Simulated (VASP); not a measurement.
Here is a VASP 6.6.1 calculation.

Contents of INCAR:

```
  ALGO = Fast
  EDIFF = 1E-6
  ENCUT = 520
  GGA = CA
  ISIF = 2
  ISMEAR = -1
  LASPH = T
  LCHARG = F
  LDAU = T
  LDAUJ = 0 0
  LDAUL = 2 -1
  LDAUPRINT = 1
  LDAUTYPE = 2
  LDAUU = 8 0
  LMAXMIX = 4
  LREAL = F
  LWAVE = F
  NELM = 60
  PREC = Accurate
  SIGMA = 0.05
```

Contents of KPOINTS:

```
k-points
0
Gamma
  5 6 3
```

The input POSCAR:

```
TiS3
1.0
    4.9476000000      0.0000000000      0.0000000000
    0.0000000000      3.3787000000      0.0000000000
   -1.1595383790      0.0000000000      8.6707107643
Ti S
2 6
Direct
    0.7128000000      0.7500000000      0.8490000000
    0.2872000000      0.2500000000      0.1510000000
    0.1117000000      0.7500000000      0.3270000000
    0.8883000000      0.2500000000      0.6730000000
    0.2399000000      0.7500000000      0.9486000000
    0.7601000000      0.2500000000      0.0514000000
    0.5386000000      0.7500000000      0.3236000000
    0.4614000000      0.2500000000      0.6764000000
```

Potentials or basis: VASP PAW LDA potentials, release 64 (Ti_sv, S).

The run is started by

```sh
$ cat potpaw_LDA.64/Ti_sv/POTCAR potpaw_LDA.64/S/POTCAR > POTCAR
$ mpirun -np 1 vasp_std > vasp.out
```

**Question.** Predict the largest force.

**Answer.** 0.850 eV/Å.

**Question.** Estimate the band gap on the k mesh.

**Answer.** 0.75 eV, indirect (least direct gap 0.94 eV).

**Question.** Estimate the pressure.

**Answer.** 0.8 GPa.

Stress tensor (GPa, compression positive):
```
-3.30  0.00  0.53
 0.00  3.47  0.00
 0.53  0.00  2.11
```

Caveat: an odd mesh through Γ misses points on the zone boundary, where band edges often lie.

The LDA+U single point behind this (8 atoms in its input) took 3.9 min of wall time on one MPI rank of Intel Xeon 6975P-C (Granite Rapids). The host was shared, so the time is rough.
